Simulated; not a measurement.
Debugging band-curvature effective masses by finite differences of AgBr, space group P2_1/m (Python API).

The script, `mass.py`:
```python
# -*- coding: utf-8 -*-
'''Effective masses of AgBr by finite differences.'''

import dft
import numpy as np

crystal = (
    dft.Lattice.of([3.791, 0.0, 0.0], [0.0, 3.984, 0.0], [-0.674554, 0.0, 5.454447])
    .atom('Ag', [0.161, 0.25, 0.216])
    .atom('Ag', [0.839, 0.75, 0.784])
    .atom('Br', [0.291, 0.25, 0.689])
    .atom('Br', [0.709, 0.75, 0.311])
)

model = crystal.calculation()
model = model.functional('pbesol')
model = model.basis(30 * dft.bohr)
model = model.kpoints(6, 6, 4, center='gamma')
model = model.occupations('fixed')
# find the band extrema among the mesh points first
result = model.band_table().run(threads=1)
r = result.report
levels = np.array(r['eigenvalues_ev'])
filled = round(r['n_electrons'] / 2)
edges = {'top filled band': (filled - 1, levels[:, filled - 1].argmax()), 'lowest empty band': (filled, levels[:, filled].argmin())}
gap = levels[:, filled].min() - levels[:, filled - 1].max()
print(f'gap on the mesh {gap:.3f} eV')
if gap <= 0.05:
    print('no gap: band-edge masses have no meaning here')
    edges = {}
reciprocal = 2 * np.pi * np.linalg.inv(result.lattice.cell_ang).T
step = 0.006  # 1/A

# m/m_e = (hbar^2/m_e) / (d2E/dk2), with hbar^2/m_e = 7.61996 eV A^2
pairs = [(0, 1), (0, 2), (1, 2)]
moves = [sign * axis for axis in np.eye(3) for sign in (-1, 1)]
moves += [s1 * np.eye(3)[i] + s2 * np.eye(3)[j] for i, j in pairs for s1 in (1, -1) for s2 in (1, -1)]
for name, (band, index) in edges.items():
    together = int(np.sum(np.abs(levels[index] - levels[index, band]) < 2e-3))
    print(name, 'at k =', np.round(r['kpoints_frac'][index], 4), f'E = {levels[index, band]:.4f} eV, degeneracy {together}')
    centre = np.array(r['kpoints_frac'][index]) @ reciprocal
    points = [centre] + [centre + step * move for move in moves]
    table = model.band_structure(points, intervals=1, cartesian=True).run(threads=1).band_structure().channels[0].eigenvalues_ev
    if together > 1:
        level = np.flatnonzero(np.abs(levels[index] - levels[index, band]) < 2e-3)
        along = (table[1, level] + table[2, level] - 2 * table[0, level]) / step ** 2
        print('  degenerate level, no single mass tensor; masses of its branches along x:', np.round(7.61996 / along, 3), 'm_e')
        continue
    e = table[:, band]
    hessian = np.diag((e[1:7:2] + e[2:7:2] - 2 * e[0]) / step ** 2)
    for (i, j), (pp, pm, mp, mm) in zip(pairs, e[7:].reshape(3, 4)):
        hessian[i, j] = hessian[j, i] = (pp - pm - mp + mm) / (4 * step ** 2)
    curvatures, axes = np.linalg.eigh(hessian)
    slope = (e[2:7:2] - e[1:7:2]) / (2 * step)
    print('  slope (eV A):', np.round(slope, 3) + 0.0, '' if np.abs(slope).max() < 0.05 else '- no extremum here, so these are local curvatures and no band-edge masses')
    for curvature, axis in zip(curvatures, axes.T):
        print(f'  principal mass {7.61996 / curvature:8.3f} m_e along', np.round(axis, 2) + 0.0)
```

```console
$ python mass.py
Traceback (most recent call last):
  File "mass.py", line 17, in <module>
    model = model.basis(30 * dft.bohr)
  ...
dft.errors.InputError: .basis: cutoff is an energy (a number in eV, or e.g. 30 * az.Ry), got a length: Length(angstrom=15.87531632709)
$ echo $?
1
```
(Library frames cut from the traceback.)

What is wrong, and how is it mended?

The fault: the cutoff is given as a length, not an energy. Mended:

```diff
--- before
+++ after
@@ -16,3 +16,3 @@
 model = model.functional('pbesol')
-model = model.basis(30 * dft.bohr)
+model = model.basis(16 * dft.Ha)
 model = model.kpoints(6, 6, 4, center='gamma')
```

After the fix:

```console
$ python mass.py
gap on the mesh 0.317 eV
top filled band at k = [ 0.      0.3333 -0.5   ] E = 10.3851 eV, degeneracy 1
  slope (eV A): [0.    0.762 0.   ] - no extremum here, so these are local curvatures and no band-edge masses
  principal mass   -0.826 m_e along [0.48 0.   0.88]
  principal mass   -0.838 m_e along [0. 1. 0.]
  principal mass    3.920 m_e along [ 0.88  0.   -0.48]
lowest empty band at k = [0. 0. 0.] E = 10.7018 eV, degeneracy 1
  slope (eV A): [0. 0. 0.]
  principal mass    0.365 m_e along [0.17 0.   0.99]
  principal mass    0.156 m_e along [ 0. -1.  0.]
  principal mass    0.154 m_e along [ 0.99  0.   -0.17]
```

Notes:
- Semilocal gaps usually lie well under measured ones.
- The structure is a deposited one; some such entries were measured under pressure or heat, so a shift against it needn't be the functional's error alone.
- Levels are Kohn-Sham eigenvalues on this mesh, without spin-orbit coupling.
- The masses are finite-difference curvatures at extrema found on a coarse mesh, which needn't be the true band edges; a step that is long against the gap makes them too heavy. At a valence maximum the curvature is negative (the hole mass is its size); mixed signs mark a saddle. Spin-orbit coupling is left out, and light masses scale with the Kohn-Sham gap.
- Timing: 21 s on 1 thread of Arm Neoverse V2 (shared host), peak memory 0.47 GiB.
